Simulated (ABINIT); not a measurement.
# CuO (Tenorite) (C2/c) in ABINIT: further runs

Runs on CuO (Tenorite). Level: PBE. Tasks: single point.

All numbers are computed with ABINIT 10.8.3 (patched build); they aren't measurements. Logs are shortened: lines on timing, memory, paths and dates and some standing lists are left out, and cuts for length are marked. The log counts tension as positive stress, the text compression.

## (1) The crystal as given

Symmetry: C2/c, No. 15, monoclinic system. The conventional cell has a = 4.684 Å, b = 3.423 Å, c = 5.129 Å, α = 90.00°, β = 99.54°, γ = 90.00°. Around Cu (site symmetry -1) lie 4 O at 1.95 to 1.96 Å. O (site symmetry 2) is surrounded by 4 Cu at 1.95 to 1.96 Å.

## (2) Single point, PBE

run.abi

```
# Pseudopotentials
pp_dirpath "./"
pseudos "Cu.upf, O.upf"

# Structure
acell 5.4811209356 5.4811209356 9.692027348
rprim
     0.8073996500    -0.5900049196     0.0000000000
     0.8073996500     0.5900049196     0.0000000000
    -0.1657361228     0.0000000000     0.9861701362
ntypat 2
znucl 29 8
natom 4
typat 1 1 2 2
xcart
     1.4095680449    -1.6169441585     4.7789939651
     2.2127275625     1.6169441585     0.0000000000
     3.2207158487     0.5277705733     7.1684909476
     4.0238753662    -0.5277705733     2.3894969825
chkprim 0
chksymtnons 0
tolsym 1.0e-6

# Plane-wave basis
ecut 42.0

# k points
kptopt 1
ngkpt 8 8 4
nshiftk 1
shiftk 0.0 0.0 0.0

# Exchange and correlation
ixc 11

# Bands and occupations
nband 30
occopt 3
tsmear 0.05 eV

# SCF cycle
nstep 100
tolvrs 1.0e-10

# Output
iomode 3
prtwf 0
prteig 0
prtebands 0
prtden 1
prtvha 1
prtvclmb 1
prtpot 1
prtelf 1
```

Potentials or basis: PseudoDojo NC SR PBE v0.5 standard.

Launch:

```
> mpirun --bind-to none -np 4 abinit run.abi > log 2>&1
```

run.abo:

```text
.Version 10.8.3 of ABINIT
 Symmetries : space group C2/c (# 15); Bravais mC (1-face-center monocl.)
================================================================================
 Values of the parameters that define the memory need of the present run
     intxc =       0    ionmov =       0      iscf =       7    lmnmax =       6
     lnmax =       6     mgfft =      60  mpssoang =       3    mqgrid =    3001
     natom =       4  nloc_mem =       1    nspden =       1   nspinor =       1
    nsppol =       1      nsym =       4    n1xccc =    2501    ntypat =       2
    occopt =       3   xclevel =       2
       mpw =        3580          nfft =       61440          nkpt =          78
================================================================================
================================================================================

--------------------------------------------------------------------------------
------------- Echo of variables that govern the present computation ------------
--------------------------------------------------------------------------------
 -outvars: echo values of preprocessed input variables --------
            acell      5.4811209356E+00  5.4811209356E+00  9.6920273480E+00 Bohr
              amu      6.35460000E+01  1.59994000E+01
          chkprim           0
      chksymtnons           0
             ecut      4.20000000E+01 Hartree
                       outvar_i_n : Printing only first  50 k-points.
              ixc          11
                       outvar_i_n : Printing only first  50 k-points.
         kptrlatt        8    0    0      0    8    0      0    0    4
          kptrlen      3.87681094E+01
            natom           4
            nband          30
            ngfft          32      32      60
             nkpt          78
            nstep         100
             nsym           4
           ntypat           2
                       prtocc : prtvol=0, do not print more k-points.
           occopt           3
        prtebands           0
           prteig           0
           prtelf           1
           prtpot           1
         prtvclmb           1
           prtvha           1
            prtwf           0
            rprim      8.0739965000E-01 -5.9000491960E-01  0.0000000000E+00
                       8.0739965000E-01  5.9000491960E-01  0.0000000000E+00
                      -1.6573612280E-01  0.0000000000E+00  9.8617013620E-01
          spgroup          15
           tolsym      1.00000000E-06
           tolvrs      1.00000000E-10
           tsmear      1.83746611E-03 Hartree
            typat      1  1  2  2
                       outvars : Printing only first  50 k-points.
           xangst      7.4591128613E-01 -8.5564999938E-01  2.5289346956E+00
                       1.1709249992E+00  8.5564999938E-01  4.8778693469E-11
                       1.7043294288E+00  2.7928415979E-01  3.7934020434E+00
                       2.1293431419E+00 -2.7928415979E-01  1.2644673478E+00
            xcart      1.4095680450E+00 -1.6169441585E+00  4.7789939650E+00
                       2.2127275624E+00  1.6169441585E+00  9.2178371437E-11
                       3.2207158488E+00  5.2777057330E-01  7.1684909475E+00
                       4.0238753662E+00 -5.2777057330E-01  2.3894969825E+00
             xred      4.9999999999E-01 -1.2178812653E-11  5.0000000001E-01
                      -1.2178800333E-11  4.9999999999E-01  9.6441188369E-12
                       4.1839999999E-01  5.8159999998E-01  7.5000000001E-01
                       5.8159999998E-01  4.1839999999E-01  2.5000000001E-01
            znucl       29.00000    8.00000

================================================================================

 chkinp: Checking input parameters for consistency.

================================================================================
== DATASET  1 ==================================================================

--- !DatasetInfo
iteration_state: {dtset: 1, }
dimensions: {natom: 4, nkpt: 78, mband: 30, nsppol: 1, nspinor: 1, nspden: 1, mpw: 3580, }
cutoff_energies: {ecut:  42.0, pawecutdg:  -1.0, }
electrons: {nelect:   5.00000000E+01, charge:   0.00000000E+00, occopt:   3.00000000E+00, tsmear:   1.83746611E-03, }
meta: {optdriver: 0, ionmov: 0, optcell: 0, iscf: 7, paral_kgb: 0, }
...

 Exchange-correlation functional for the present dataset will be:
  GGA: Perdew-Burke-Ernzerhof functional - ixc=11
  J.P.Perdew, K.Burke, M.Ernzerhof, PRL 77, 3865 (1996)

 Real(R)+Recip(G) space primitive vectors, cartesian coordinates (Bohr,Bohr^-1):
 R(1)=  4.4254551 -3.2338883  0.0000000  G(1)=  0.1129827 -0.1546126  0.0189879
 R(2)=  4.4254551  3.2338883  0.0000000  G(2)=  0.1129827  0.1546126  0.0189879
 R(3)= -1.6063190  0.0000000  9.5579879  G(3)=  0.0000000  0.0000000  0.1046245
 Unit cell volume ucvol=  2.7357691E+02 bohr^3
 Angles (23,13,12)=  9.76901193E+01  9.76901193E+01  7.23147146E+01 degrees

 getcut: wavevector=  0.0000  0.0000  0.0000  ngfft=  32  32  60
         ecut(hartree)=     42.000   => boxcut(ratio)=   2.00133

--- Pseudopotential description ------------------------------------------------
- pspini: atom type   1  psp file is ./Cu.upf
12 -101130 2 -1 1492                          pspcod,pspxc,lmax,lloc,mmax
     nproj     2     2     2

- pspini: atom type   2  psp file is ./O.upf
12 -101130 2 -1 936                           pspcod,pspxc,lmax,lloc,mmax
     nproj     2     2     1

   2.78561417E+03                                ecore*ucvol(ha*bohr**3)
--------------------------------------------------------------------------------

================================================================================

--- !BeginCycle
iteration_state: {dtset: 1, }
solver: {iscf: 7, nstep: 100, nline: 4, wfoptalg: 0, }
tolerances: {tolvrs: 1.00E-10, }
...

     iter   Etot(hartree)      deltaE(h)  residm     vres2
 ETOT  1  -409.33267348787    -4.093E+02 4.428E-01 5.626E+03
 ETOT  2  -407.25028622230     2.082E+00 1.587E-01 1.793E+04
 ETOT  3  -411.90516347846    -4.655E+00 8.192E-02 9.396E+02
 ETOT  4  -412.10366031777    -1.985E-01 2.755E-01 3.670E+02
 ETOT  5  -412.18890613512    -8.525E-02 8.131E-03 7.747E+01
 ETOT  6  -412.21246800219    -2.356E-02 2.042E-03 2.501E+00
 ETOT  7  -412.21319565291    -7.277E-04 1.015E-03 1.148E-01
 ETOT  8  -412.21323789135    -4.224E-05 1.169E-03 6.329E-03
 ETOT  9  -412.21323990632    -2.015E-06 7.843E-04 2.061E-04
 ETOT 10  -412.21323998511    -7.880E-08 9.210E-04 1.503E-06
 ETOT 11  -412.21323998583    -7.203E-10 4.657E-04 2.298E-08
 ETOT 12  -412.21323998584    -5.173E-12 4.761E-04 3.126E-09
 ETOT 13  -412.21323998585    -7.731E-12 2.084E-04 1.987E-11

 At SCF step   13       vres2   =  1.99E-11 < tolvrs=  1.00E-10 =>converged.

 Compute ELF
--------------------------------------------------------------------------------

 Compute kinetic energy density

 Compute gradient of the electron density
 Electron Localization Function (ELF) [min:0;max:1]
)     Maximum=    8.6060E-01  at reduced coord.    0.4375    0.4063    0.6833
)     Minimum=    2.0463E-03  at reduced coord.    0.5938    0.4063    0.2500
   Integrated=    7.4323E+01

--------------------------------------------------------------------------------
 End of ELF section

 Cartesian components of stress tensor (hartree/bohr^3)
  sigma(1 1)= -1.38963438E-04  sigma(3 2)=  0.00000000E+00
  sigma(2 2)= -1.96329566E-04  sigma(3 1)=  3.41261382E-05
  sigma(3 3)= -1.17514418E-04  sigma(2 1)=  0.00000000E+00

--- !ResultsGS
iteration_state: {dtset: 1, }
comment   : Summary of ground state results
lattice_vectors:
- [  4.4254551,  -3.2338883,   0.0000000, ]
- [  4.4254551,   3.2338883,   0.0000000, ]
- [ -1.6063190,   0.0000000,   9.5579879, ]
lattice_lengths: [   5.48112,    5.48112,    9.69203, ]
lattice_angles: [ 97.690,  97.690,  72.315, ] # degrees, (23, 13, 12)
lattice_volume:   2.7357691E+02
convergence: {deltae: -7.731E-12, res2:  1.987E-11, residm:  2.084E-04, diffor: null, }
etotal    :  -4.12213240E+02
entropy   :   0.00000000E+00
fermie    :   2.60184539E-01
cartesian_stress_tensor: # hartree/bohr^3
- [ -1.38963438E-04,   0.00000000E+00,   3.41261382E-05, ]
- [  0.00000000E+00,  -1.96329566E-04,   0.00000000E+00, ]
- [  3.41261382E-05,   0.00000000E+00,  -1.17514418E-04, ]
pressure_GPa:   4.4407E+00
xred      :
- [  5.0000E-01,  -1.2179E-11,   5.0000E-01, Cu]
- [ -1.2179E-11,   5.0000E-01,   9.6441E-12, Cu]
- [  4.1840E-01,   5.8160E-01,   7.5000E-01,  O]
- [  5.8160E-01,   4.1840E-01,   2.5000E-01,  O]
cartesian_forces: # hartree/bohr
- [ -0.00000000E+00,  -0.00000000E+00,  -8.25341855E-32, ]
- [ -0.00000000E+00,  -0.00000000E+00,  -8.25341855E-32, ]
- [  2.08997079E-19,  -5.57322138E-03,   3.28391056E-21, ]
- [ -2.08997079E-19,   5.57322138E-03,  -3.28391056E-21, ]
force_length_stats: {min:   8.25341855E-32, max:   5.57322138E-03, mean:   2.78661069E-03, }
...

 Integrated electronic density in atomic spheres:
 ------------------------------------------------
 Atom  Sphere_radius  Integrated_density
    1        2.00000         17.29944706
    2        2.00000         17.29944706
    3        2.00000          6.20484712
    4        2.00000          6.20484712
================================================================================

 ----iterations are completed or convergence reached----

 Mean square residual over all n,k,spin=   10.132E-08; max=  20.844E-05
 reduced coordinates (array xred) for    4 atoms
       0.499999999988     -0.000000000012      0.500000000010
      -0.000000000012      0.499999999988      0.000000000010
       0.418399999991      0.581599999984      0.750000000010
       0.581599999984      0.418399999991      0.250000000010
 rms dE/dt=  1.0406E-02; max dE/dt=  1.8023E-02; dE/dt below (all hartree)
    1       0.000000000000      0.000000000000      0.000000000000
    2       0.000000000000      0.000000000000      0.000000000000
    3      -0.018023175493      0.018023175493      0.000000000000
    4       0.018023175493     -0.018023175493     -0.000000000000

 cartesian coordinates (angstrom) at end:
    1      0.74591128613444    -0.85564999938101     2.52893469560945
    2      1.17092499915528     0.85564999938101     0.00000000004878
    3      1.70432942884454     0.27928415978610     3.79340204338978
    4      2.12934314186537    -0.27928415978610     1.26446734782911

 cartesian forces (hartree/bohr) at end:
    1     -0.00000000000000    -0.00000000000000    -0.00000000000000
    2     -0.00000000000000    -0.00000000000000    -0.00000000000000
    3      0.00000000000000    -0.00557322137531     0.00000000000000
    4     -0.00000000000000     0.00557322137531    -0.00000000000000
 frms,max,avg= 2.2752581E-03 5.5732214E-03   0.000E+00  0.000E+00  0.000E+00 h/b

 cartesian forces (eV/Angstrom) at end:
    1     -0.00000000000000    -0.00000000000000    -0.00000000000000
    2     -0.00000000000000    -0.00000000000000    -0.00000000000000
    3      0.00000000000000    -0.28658656581612     0.00000000000000
    4     -0.00000000000000     0.28658656581612    -0.00000000000000
 frms,max,avg= 1.1699848E-01 2.8658657E-01   0.000E+00  0.000E+00  0.000E+00 e/A
 length scales=  5.481120935600  5.481120935600  9.692027348000 bohr
              =  2.900484287355  2.900484287355  5.128799996531 angstroms
 Fermi (or HOMO) energy (hartree) =   0.26018   Average Vxc (hartree)=  -0.45260
 Eigenvalues (hartree) for nkpt=  78  k points:
 kpt#   1, nband= 30, wtk=  0.00391, kpt=  0.0000  0.0000  0.0000 (reduced coord)
  -3.87653   -3.87651   -2.31747   -2.31746   -2.31604   -2.31573   -2.30067   -2.30066
  -0.47401   -0.42485   -0.04261    0.05346    0.06855    0.13959    0.14319    0.14334
   0.14918    0.15270    0.15893    0.16619    0.17458    0.18102    0.18340    0.20128
   0.26741    0.29402    0.32179    0.47984    0.55719    0.74948
      occupation numbers for kpt#   1
   2.00000    2.00000    2.00000    2.00000    2.00000    2.00000    2.00000    2.00000
   2.00000    2.00000    2.00000    2.00000    2.00000    2.00000    2.00000    2.00000
   2.00000    2.00000    2.00000    2.00000    2.00000    2.00000    2.00000    2.00000
   0.03842    0.00000    0.00000    0.00000    0.00000    0.00000
 prteigrs : prtvol=0 or 1, do not print more k-points.

--- !EnergyTerms
iteration_state     : {dtset: 1, }
comment             : Components of total free energy in Hartree
kinetic             :  1.96418828558448E+02
hartree             :  1.35478899263383E+02
xc                  : -5.49398050376006E+01
Ewald energy        : -2.48584466506287E+02
psp_core            :  1.01821978336765E+01
local_psp           : -3.78688440009709E+02
non_local_psp       : -7.20797908595028E+01
internal            : -4.12212576757592E+02
'-kT*entropy'       : -6.63228255435527E-04
total_energy        : -4.12213239985848E+02
total_energy_eV     : -1.12168936889622E+04
band_energy         : -4.08810174829544E+01
...

 Cartesian components of stress tensor (hartree/bohr^3)
  sigma(1 1)= -1.38963438E-04  sigma(3 2)=  0.00000000E+00
  sigma(2 2)= -1.96329566E-04  sigma(3 1)=  3.41261382E-05
  sigma(3 3)= -1.17514418E-04  sigma(2 1)=  0.00000000E+00

-Cartesian components of stress tensor (GPa)         [Pressure=  4.4407E+00 GPa]
- sigma(1 1)= -4.08844551E+00  sigma(3 2)=  0.00000000E+00
- sigma(2 2)= -5.77621525E+00  sigma(3 1)=  1.00402565E+00
- sigma(3 3)= -3.45739353E+00  sigma(2 1)=  0.00000000E+00

== END DATASET(S) ==============================================================
================================================================================

 -outvars: echo values of variables after computation  --------
            acell      5.4811209356E+00  5.4811209356E+00  9.6920273480E+00 Bohr
           etotal     -4.1221323999E+02
            fcart     -0.0000000000E+00 -0.0000000000E+00 -8.2534185518E-32
                      -0.0000000000E+00 -0.0000000000E+00 -8.2534185518E-32
                       2.0899707882E-19 -5.5732213753E-03  3.2839105602E-21
                      -2.0899707882E-19  5.5732213753E-03 -3.2839105600E-21
            rprim      8.0739965000E-01 -5.9000491960E-01  0.0000000000E+00
                       8.0739965000E-01  5.9000491960E-01  0.0000000000E+00
                      -1.6573612280E-01  0.0000000000E+00  9.8617013620E-01
           strten     -1.3896343821E-04 -1.9632956595E-04 -1.1751441755E-04
                       0.0000000000E+00  3.4126138245E-05  0.0000000000E+00
           xangst      7.4591128613E-01 -8.5564999938E-01  2.5289346956E+00
                       1.1709249992E+00  8.5564999938E-01  4.8778693469E-11
                       1.7043294288E+00  2.7928415979E-01  3.7934020434E+00
                       2.1293431419E+00 -2.7928415979E-01  1.2644673478E+00
             xred      4.9999999999E-01 -1.2178812653E-11  5.0000000001E-01
                      -1.2178800333E-11  4.9999999999E-01  9.6441188369E-12
                       4.1839999999E-01  5.8159999998E-01  7.5000000001E-01
                       5.8159999998E-01  4.1839999999E-01  2.5000000001E-01
 Calculation completed.
```

It took 81 s on 4 MPI ranks of AMD EPYC 7R43 (Zen 3), shared host; peak memory 0.36 GiB.

What came out:

```
Free energy                                           : -11216.8937 eV
Pressure                                              : 4.4 GPa
Largest force                                         : 0.287 eV/Å
Band gap on the k mesh                                : none (metal or under the smearing width)
Valence electrons inside the program's atomic spheres : Cu 17.30; O 6.20
```

Forces on the atoms (eV/Å):
```
Cu   0.000  0.000  0.000
Cu   0.000  0.000  0.000
O    0.000 -0.287  0.000
O    0.000  0.287  0.000
```

Caveat: the run has no spin polarisation; semilocal functionals often make such compounds metallic where correlation or magnetic order opens a gap, which also shifts bond lengths. With open d or f shells a metallic result of PBE can be an artefact of self-interaction; +U or a hybrid may open a gap.

## (3) Single point, PBE (cell strained at random)

run.abi

```
pp_dirpath "./"
pseudos "Cu_ONCV_PBE-1.2.upf, O_ONCV_PBE-1.2.upf"

acell 3*1.0
rprim
     4.4997780534    -3.1993138879    -0.0931143651
     4.4458849541     3.1255635464     0.0131638322
    -1.7098544332     0.1704400684     9.6889829992
ntypat 2
znucl 29 8
natom 4
typat 1 1 2 2
xcart
     0.7381820000    -0.8014055000     2.5389575000
     1.1763305000     0.8269885000     0.0034830000
     1.6859813496     0.3212448996     3.8288269340
     2.1430436504    -0.2700788996     1.2560540660 Angstrom
chkprim 0
chksymtnons 0
tolsym 1.0e-6

ecut 42.0

kptopt 1
ngkpt 8 8 4
nshiftk 1
shiftk 0.0 0.0 0.0

ixc 11

nband 30
occopt 3
tsmear 0.00183747

nstep 100
tolvrs 1.0e-10

iomode 3
prtwf 0
prteig 0
prtebands 0
prtden 1
prtvha 1
prtvclmb 1
prtpot 1
prtelf 1
```

Potentials or basis: SG15 NC PBE v1.2.

Launch:

```
> abinit run.abi > log 2>&1
```

Run time: 9 min. Hardware: 1 thread of Arm Neoverse V2, shared host; peak memory 0.28 GiB.

It converged, with:

| Quantity | Value |
| --- | --- |
| Free energy | -10805.3335 eV |
| Pressure | 4.1 GPa |
| Largest force | 0.234 eV/Å |
| Band gap on the k mesh | none (metal or under the smearing width) |
| Valence electrons inside the program's atomic spheres | Cu 17.31; O 6.18 |

Forces in eV/Å, atoms in the order of the input:
```
Cu   0.000  0.000  0.000
Cu   0.000  0.000  0.000
O   -0.119 -0.157 -0.127
O    0.119  0.157  0.127
```

Stress tensor (GPa, compression positive):
```
 3.81  0.42  1.05
 0.42  6.71 -1.69
 1.05 -1.69  1.89
```

Levels at points of the mesh, in eV from the Fermi level:
```csv
k point,band 22,band 23,band 24,band 25,band 26,band 27,band 28,band 29
"(0.00, 0.00, 0.00)",-2.15,-2.04,-1.60,0.16,0.90,1.78,6.19,8.14
"(0.50, 0.00, 0.00)",-1.49,-1.38,-1.30,-0.06,0.20,4.92,6.33,7.15
"(0.00, 0.50, 0.00)",-1.50,-1.44,-1.27,0.02,0.18,4.90,6.31,7.18
"(0.50, 0.50, 0.00)",-2.00,-1.69,-1.13,-0.51,1.03,3.69,6.96,8.75
"(0.00, 0.00, 0.50)",-2.10,-1.44,-1.39,0.21,0.23,3.99,4.02,11.51
"(0.50, 0.00, 0.50)",-2.00,-1.66,-1.50,-0.05,0.68,5.34,6.58,8.17
"(0.00, 0.50, 0.50)",-2.04,-1.64,-1.44,-0.03,0.73,5.16,6.69,8.03
"(0.50, 0.50, 0.50)",-1.56,-1.20,-1.18,-0.44,-0.43,5.39,5.71,8.87
```

Caveat: the run has no spin polarisation; semilocal functionals often make such compounds metallic where correlation or magnetic order opens a gap, which also shifts bond lengths.
